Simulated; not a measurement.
# ZnAg (Pm-3m): reference runs

How does ZnAg come out in PBE? The cell is run as given and disturbed.

All numbers are computed with an electronic-structure code; they aren't measurements. Logs are shortened: lines on timing, memory, paths and dates and some standing lists are left out, and cuts for length are marked.

## Step 1: The crystal as given

The structure is cubic, space group Pm-3m (No. 221). Conventional cell: a = 3.156 Å, b = 3.156 Å, c = 3.156 Å, α = 90.00°, β = 90.00°, γ = 90.00°. Ag (site symmetry m-3m) has 8 Zn at 2.73 Å as nearest neighbours. Zn (site symmetry m-3m) has 8 Ag at 2.73 Å as nearest neighbours.

## Step 2: Single point, PBE

input.yaml reads:

```yaml
crystal:
  lattice:
    - [3.156, 0.0, 0.0]
    - [0.0, 3.156, 0.0]
    - [0.0, 0.0, 3.156]
  atoms:
    - { symbol: Ag, position: [0.0, 0.0, 0.0] }
    - { symbol: Zn, position: [0.5, 0.5, 0.5] }
hamiltonian:
  xc: pbe
  pseudopotentials: { kind: paw }
kpoints:
  mp_grid: { grid: [8, 8, 8] }
scf:
  occupations: { method: fermi_dirac, width: 0.05 }
output:
  forces: true
  stress: true
  eigenvalues: true
```

Potentials or basis: built-in PAW.

On the command line:

```console
$ dft run input.yaml --threads 2 --pin off --max-ram 5120MiB --backend cpu --events-out ev --progress --plain --runs-dir out
```

Log:

```text
Warning: RAYON_NUM_THREADS=2 ignored (pool sized by the plan → 2); use --threads N
Engine: dft, aarch64-unknown-linux-gnu
Pseudopotentials: kind: paw
Pseudopotential: Ag, paw, valence charge 19, recommended cutoff 420 eV (normal), Ag.paw
Pseudopotential: Zn, paw, valence charge 12, recommended cutoff 420 eV (normal), Zn.paw
Functional definition: PBE
  parameter kappa = 0.804
  parameter beta = 0.06672455060314922
  exchange = pbe_x(kappa = kappa, mu = beta*pi^2/3)
  correlation = pbe_c(beta = beta)
Crystal: 2 atoms, lattice volume = 31.435 Å³
Basis set: ecut = 420 eV, 619 PW (Γ), exchange–correlation on 48×48×48 points (8 copies of the dense FFT grid, shifted against one another)
Bands: 20, of which v1, the nominal top of the filled ones, is band 16 counted from 1 (15 counted from 0)
Symmetry: 48 space group operations
Space group: Pm-3m (ITA 221), of the structure as read, at distance tolerance 3.2e-5 Å
k-points: 35 of 512
Non-local potential: Ag, projectors of the file, l = 0: 3, l = 1: 2, l = 2: 2, l = 3: 1
Non-local potential: Zn, projectors of the file, l = 0: 2, l = 1: 2, l = 2: 3, l = 3: 1
PAW form: soft (Blöchl's): semilocal exchange-correlation on the pseudo side does not see the compensation charge
PAW one-centre angular grid: Ag, 590 points (default); XC on 64 Gauss nodes
PAW one-centre angular grid: Zn, 590 points (default); XC on 64 Gauss nodes
Initial density: superposition of atomic densities (neutral atoms: chi_scale 0, normalization atom), corrected by the library's trained network
Initial wavefunctions: pseudopotential atomic-orbital guess
Functional: x = pbe(κ = 0.804, μ = 0.2195149727645171), c = pbe(β = 0.06672455060314922)
SCF iter   1: F=—  HF=-10909.688544 eV  |F-HF|=—  |Δ(HF+E_count)|=         —  Δρ=1.46e-3  dr2=4.00e-4  ethr=1.77e-3  ⟨swp⟩=5.6  Hψ=2960  notcnv=0
preconditioner: auto → none  [insulator: Δε(μ)=0.320 eV  Ē_g=12.791 eV  σ=0.050 eV  W_gap=0.92  n_scr=6 (ndim 8)  ℏωp=31.8 eV  f_vac=0.000  D(μ)=0.22/eV (n_scr^D=0)  ε∞_Penn≈7.2]
SCF iter   2: F=—  HF=-10909.689323 eV  |F-HF|=—  |Δ(HF+E_count)|=   7.79e-4  Δρ=9.24e-4  dr2=1.04e-4  ethr=1.29e-6  ⟨swp⟩=2.2  Hψ=1455  notcnv=0
SCF iter   3: F=—  HF=-10909.689347 eV  |F-HF|=—  |Δ(HF+E_count)|=   2.35e-5  Δρ=4.52e-4  dr2=3.67e-5  ethr=3.35e-7  ⟨swp⟩=2.0  Hψ=1147  notcnv=0  defer=1
SCF iter   4: F=—  HF=-10909.689345 eV  |F-HF|=—  |Δ(HF+E_count)|=   2.18e-6  Δρ=9.55e-5  dr2=1.92e-6  ethr=1.18e-7  ⟨swp⟩=2.1  Hψ=909  notcnv=0  defer=1
SCF iter   5: F=—  HF=-10909.689344 eV  |F-HF|=—  |Δ(HF+E_count)|=   1.04e-6  Δρ=3.37e-5  dr2=2.90e-7  ethr=6.19e-9  ⟨swp⟩=2.0  Hψ=1081  notcnv=0  defer=1
SCF iter   6: F=-10909.689344 eV  HF=-10909.689344 eV  |F-HF|=1.47e-8  |Δ(HF+E_count)|=   6.75e-8  Δρ=7.36e-6  dr2=1.98e-8  ethr=3.23e-10  ⟨swp⟩=5.4  Hψ=2839  notcnv=0
SCF 1 converged in 6 iterations: F = -10909.689344 eV  dr2 = 1.98e-8
SCF converged after 6 iterations
Free energy (F): -10909.689344 eV
Harris-Foulkes:  -10909.689344 eV  (|F-HF|=1.47e-8)
Internal energy: -10909.686832 eV  (E = F + TS)
E sigma→0 (E₀):  -10909.688088 eV
Entropy (-TS):   -0.002512 eV (-1.256 meV/atom)
Fermi energy:    14.850866 eV
--- Per-component energies (eV) ---
  E_band       = -191.892052
  E_kinetic    = 658.232571
  E_local      = -3762.620628  (includes V_loc(G=0)·N_el)
  E_nonlocal   = 691.119300
  E_hartree    = 1656.880120
  E_xc         = -322.862037
  E_vxc        = -287.970436  (∫ρ·V_xc dr)
  E_paw        = -5727.454155  (= ΣΔE_a)
  E_vpaw       = -804.416587  (= ΣTr[D̂ρ^β])
  E_aug_tail   = -0.000062  (compensation charges beyond the density's cutoff)
  E_ewald      = -4102.981941
  E_smearing   = -0.002512  (= −TS)
  E_closure    = -0.000000  (closes the sum)
  Σ components = -10909.689344   (vs F -10909.689344, Δ=0.00e0)
--- Forces (eV/Å), atoms counted from 1 ---
  atom   1  Ag    -0.00000000     0.00000000    -0.00000000
  atom   2  Zn     0.00000000    -0.00000000    -0.00000000
  max |Σ_I F_I| component: 1.28e-29 eV/Å
--- Stress (GPa, compression-positive) ---
        2.809283       0.000000       0.000000
        0.000000       2.809283       0.000000
        0.000000       0.000000       2.809283
  P = ⅓ Tr σ = 2.8093 GPa (28.093 kbar)
--- Band table (eV; the first three rows and the last of 35) ---
  k-point 0: bands = ["-77.5939", "-41.0481", "-41.0481", "-41.0481", "5.5881", "7.1419", "7.1419", "7.7336", "7.7336", "7.7336", "9.5938", "9.5938", "10.7354", "10.7354", "10.7354", "20.3799", "20.3799", "20.3799", "25.3485", "26.0779"]
  k-point 1: bands = ["-77.5936", "-41.0525", "-41.0478", "-41.0478", "5.8446", "7.1890", "7.2095", "7.7292", "7.7292", "7.7529", "9.5595", "9.6527", "10.6050", "10.6050", "10.7164", "18.6091", "20.8091", "20.8091", "25.6753", "26.0587"]
  k-point 2: bands = ["-77.5931", "-41.0630", "-41.0470", "-41.0470", "6.5677", "7.3101", "7.3891", "7.7206", "7.7206", "7.8006", "9.4694", "9.7993", "10.3099", "10.3099", "10.6694", "15.8659", "21.9991", "21.9991", "25.9156", "26.0053"]
  k-point 34: bands = ["-77.5895", "-41.0726", "-41.0726", "-41.0726", "7.4646", "7.4646", "7.4646", "8.0359", "8.0359", "8.8472", "8.8472", "8.8472", "11.1247", "11.1247", "16.7183", "19.1565", "19.1565", "19.1565", "19.7612", "19.7612"]
```

Run time: 0.83 s. Hardware: 2 threads of Arm Neoverse V1, shared host; peak memory 0.3 GiB.

What came out:

* Free energy: -10909.6893 eV
* Pressure: 2.8 GPa
* Band gap on the k mesh: none (metal or under the smearing width)

## Step 3: Single point, PBE (atoms moved at random, drawn with an rms of 0.05 Å)

input.yaml: that of step 2 with these lines changed.

```diff
@@ -6,4 +6,4 @@
   atoms:
-    - { symbol: Ag, position: [0.0, 0.0, 0.0] }
-    - { symbol: Zn, position: [0.5, 0.5, 0.5] }
+    - { symbol: Ag, position: [-0.009136, 0.001567, 0.015405] }
+    - { symbol: Zn, position: [0.510262, 0.506204, 0.496139] }
 hamiltonian:
@@ -19 +19,5 @@
   eigenvalues: true
+  write_density: true
+  write_potential: true
+  elf: true
+  volumetric_format: npy
```

Potentials or basis: built-in PAW.

On the command line:

```console
$ dft run input.yaml --threads 2 --pin off --max-ram 5120MiB --backend cpu --events-out ev --progress --plain --runs-dir out
```

It took 10 s on 2 threads of Arm Neoverse V1, shared host; peak memory 0.45 GiB.

Results (log left out):

```yaml
Free_energy: -10909.6752 eV
Pressure: 3.1 GPa
Largest_force: 0.326 eV/Å
Band_gap_on_the_k_mesh: none (metal or under the smearing width)
```

Forces in eV/Å, atoms in the order of the input:
```
Ag   0.228  0.055 -0.226
Zn  -0.228 -0.055  0.226
```

Stress tensor (GPa, compression positive):
```
 3.07  0.07 -0.29
 0.07  3.21 -0.07
-0.29 -0.07  3.08
```

Levels at points of the mesh, in eV from the Fermi level:
```tsv
k point	band 14	band 15	band 16	band 17	band 18	band 19
(0.00, 0.00, 0.00)	-4.13	-4.12	5.53	5.54	5.55	10.47
(0.00, 0.00, -0.50)	-4.88	-4.25	-2.42	10.51	10.63	11.15
(0.00, -0.50, 0.00)	-4.86	-4.25	-2.42	10.48	10.60	11.25
(0.00, -0.50, -0.50)	-3.77	-1.42	-1.41	1.60	2.43	10.99
(-0.50, 0.00, 0.00)	-4.88	-4.25	-2.42	10.51	10.63	11.15
(-0.50, 0.00, -0.50)	-3.77	-1.42	-1.42	1.60	2.43	10.98
(-0.50, -0.50, 0.00)	-3.77	-1.42	-1.41	1.60	2.43	10.99
(-0.50, -0.50, -0.50)	-3.73	1.87	4.17	4.20	4.30	4.91
```
